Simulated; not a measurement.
# What moves the pressure of CsCl?

```xyz
2
Lattice="4.1230 0.0000 0.0000 0.0000 4.1230 0.0000 0.0000 0.0000 4.1230" Properties=species:S:1:pos:R:3 pbc="T T T"
Cs    0.0000    0.0000    0.0000
Cl    2.0615    2.0615    2.0615
```

Atom numbers follow the list: Cs1, Cl2.

The cell is COD entry 9008789, as deposited and not checked against the literature; nothing was relaxed.

These are results of an electronic-structure code, DFT, PBE, all-electron LAPW, scalar-relativistic, not measurements.

Settings: a Γ-centred 6×6×6 k mesh, Fermi–Dirac smearing of 0.03 eV, basis error target 1 meV/atom, no spin polarisation.

Spin–orbit coupling is off unless a change turns it on.

In this reference run the pressure is 1.0 GPa (positive in compression). Each change below is made alone, on the same k mesh, with fractional coordinates held unless an atom is moved; x, y and z are the Cartesian axes.

Question: One change shifts the pressure by -0.4 GPa. Which?
A. functional pbesol
B. no relativity
C. functional lda
D. volume scaled by 0.975
E. volume scaled by 1.025
F. functional r2scan

Answer: E. The others give: no relativity, +0.2 GPa; functional lda, -3.1 GPa; volume scaled by 0.975, +0.5 GPa; functional r2scan, -0.8 GPa; functional pbesol, -1.7 GPa.

Time and hardware: 7 timed runs behind this (inputs of 2 atoms) took 3.5 to 8.9 s of wall time each (median 6.4 s), on one thread of Arm Neoverse V1 (where recorded). Some hosts were shared, so the times are rough. The program was a development build.
